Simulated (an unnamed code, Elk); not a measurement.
## Deep levels in MgTl

```yaml
crystal:
  lattice:
    - [3.63500, 0.00000, 0.00000]
    - [0.00000, 3.63500, 0.00000]
    - [0.00000, 0.00000, 3.63500]
  atoms:
    - { symbol: Mg, position: [0.00000, 0.00000, 0.00000] }
    - { symbol: Tl, position: [0.50000, 0.50000, 0.50000] }
```

Atom numbers follow the list: Mg1, Tl2.

The conventional cell has a = 3.635 Å, b = 3.635 Å, c = 3.635 Å, α = 90.00°, β = 90.00°, γ = 90.00°. Mg (atom 1) is surrounded by 8 Tl at 3.15 Å. Tl (atom 2) has 8 Mg at 3.15 Å as nearest neighbours.

The cell is COD entry 1523145, as deposited and not checked against the literature; nothing was relaxed. It is an old determination, and later ones may differ.

Level of theory: DFT, PBE, all-electron APW+lo, Dirac cores, scalar-relativistic bands in Elk 11.2.3 with local patches.

Sampling and basis: a Γ-centred 9×9×9 k mesh, Fermi–Dirac smearing of 0.0544 eV, R·Kmax = 8 on the mean sphere radius, lmax = 10, no spin polarisation; Elk's stock basis has no local orbital for empty d or f shells, so empty levels can lie too high; the unnamed code's LAPW agrees with Elk's plain run of this crystal in finding no gap (where the two part, Elk's levels and gaps are left out).

Levels are Kohn–Sham eigenvalues in eV below the Fermi level. Cores are solved by the Dirac equation on point nuclei, without Breit or QED terms; the bands are scalar-relativistic. These are initial-state values: measured binding energies are usually larger (except deep s levels of the heaviest atoms), while splittings and shifts carry over better.

Mg1 (sphere radius 2.20 bohr, 10.43 e inside): 1s 1256.47

**Question.** List the core levels of Tl2.

**Answer.** 1s 85488.4, 2s 15205.3, 2p1/2 14593.0, 2p3/2 12526.9, 3s 3626.4, 3p1/2 3350.8, 3p3/2 2891.5, 3d3/2 2438.0, 3d5/2 2340.0, 4s 806.67, 4p1/2 688.05, 4p3/2 576.36, 4d3/2 383.09, 4d5/2 362.26, 4f5/2 112.78, 4f7/2 108.18, 5s 126.91.

**Question.** What are the spin–orbit splittings of the core shells of Tl2?

**Answer.** 2p 2066.1 eV, 3p 459.3 eV, 3d 98.0 eV, 4p 111.7 eV, 4d 20.8 eV, 4f 4.6 eV.

Shifts from these values (positive: deeper below the Fermi level) under changes of the run:

```tsv
change	Mg1 1s (eV)	Tl2 1s (eV)	Tl2 5s (eV)
volume scaled by 0.97	?	+0.04	+0.05
volume scaled by 1.03	+0.02	-0.04	-0.04
functional revPBE	+0.43	+2.01	+0.01
functional LDA	?	-67.70	+0.09
```

**Question.** What belongs in the row "volume scaled by 0.97", column "Mg1 1s (eV)"?

**Answer.** -0.02.

**Question.** Fill in "Mg1 1s (eV)" for the row "functional LDA".

**Answer.** -6.40.

Wall times with 2 atoms in the input: unnamed code, 13 s, on one thread (processor not recorded). Each time covers all that its run computed. The unnamed code was a development build.
